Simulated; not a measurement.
**What moves the pressure of InTe?**

```xyz
2
Lattice="0.0000 2.8850 2.8850 2.8850 0.0000 2.8850 2.8850 2.8850 0.0000" Properties=species:S:1:pos:R:3 pbc="T T T"
In    0.0000    0.0000    0.0000
Te    2.8850    2.8850    2.8850
```

Atoms are numbered in the order listed.

The conventional cell has a = 5.770 Å, b = 5.770 Å, c = 5.770 Å, α = 90.00°, β = 90.00°, γ = 90.00°. Around In (atom 1) lie 6 Te at 2.88 Å. Around Te (atom 2) lie 6 In at 2.88 Å.

The cell comes from COD entry 1537681, which wasn't checked; take it as a given geometry.

These are results of DFT, PBE, all-electron LAPW, scalar-relativistic, not measurements.

Numerical set-up: a Γ-centred 10×10×10 k mesh, Fermi–Dirac smearing of 0.03 eV, basis error target 0.5 meV/atom, no spin polarisation.

Spin–orbit coupling is off unless a change turns it on.

In this reference run the pressure is 19.7 GPa (positive in compression). Each change below is made alone, on the same k mesh, with fractional coordinates held unless an atom is moved; x, y and z are the Cartesian axes.

Problem. One change shifts the pressure by -6.3 GPa. Which?
A. spin-orbit coupling on
B. functional r2scan
C. volume scaled by 1.02
D. functional lda
E. functional pbesol
F. no relativity

Solution. D. The others give: spin-orbit coupling on, 0.0 GPa; functional pbesol, -4.1 GPa; volume scaled by 1.02, -2.4 GPa; no relativity, +2.4 GPa; functional r2scan, -0.9 GPa.

Time and hardware: 7 timed runs behind this (inputs of 2 atoms) took 11 s to 2.8 min of wall time each (median 19 s), on one thread (processor not recorded). The program was a development build.
